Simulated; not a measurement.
Input of a run:

File input.yaml:

```yaml
crystal:
  lattice:
    - [1.593572, -2.3604228448, 0.0]
    - [1.593572, 2.3604228448, 0.0]
    - [0.0, 0.0, 4.2507215034]
  atoms:
    - { symbol: Mo, position: [0.0, 0.0, 0.0] }
    - { symbol: Ti, position: [0.5, 0.5, 0.5] }
hamiltonian:
  xc: pbe
  pseudopotentials: { kind: paw }
kpoints:
  mp_grid: { grid: [8, 8, 6] }
scf:
  occupations: { method: fermi_dirac, width: 0.05 }
phonons:
  method: dfpt
  qmesh: [2, 2, 2]
  temperatures: { t_max: 1000, t_step: 100 }
  qpath:
    path:
      - [[0.0, 0.0, 0.0], [0.3639472297, 0.3639472297, 0.0], [0.0, 0.5, 0.0], [0.0, 0.5, 0.5], [0.3639472297, 0.3639472297, 0.5], [0.0, 0.0, 0.5], [0.0, 0.0, 0.0], [-0.5, 0.5, 0.0], [-0.3639472297, 0.6360527703, 0.0], [-0.3639472297, 0.6360527703, 0.5], [-0.5, 0.5, 0.5], [-0.5, 0.5, 0.0]]
      - [[0.0, 0.0, 0.5], [-0.5, 0.5, 0.5]]
    npoints: 8
```

Potentials or basis: built-in PAW.

Run with:

```console
$ dft run input.yaml --threads 2 --pin off --max-ram 5632MiB --backend cpu --events-out ev --progress --plain --runs-dir out
```

Problem. What does it give for the highest phonon frequency?

Solution. 301 cm⁻¹.

Problem. Estimate the band gap on the k mesh.

Solution. None (metal or under the smearing width).

Phonon frequencies in cm⁻¹ (negative: imaginary):
```csv
q point,frequencies
"(0.000, 0.000, 0.000)",0 0 0 172 233 245
"(0.000, 0.000, -0.500)",55 98 103 149 170 207
"(0.000, -0.500, 0.000)",146 148 163 177 210 292
"(0.000, -0.500, -0.500)",149 165 184 209 257 261
"(-0.500, -0.500, 0.000)",143 150 209 262 283 292
"(-0.500, -0.500, -0.500)",169 203 208 214 232 301
```

Caveat: the q mesh is small, so phonon branches between its points and thermal values are rough.
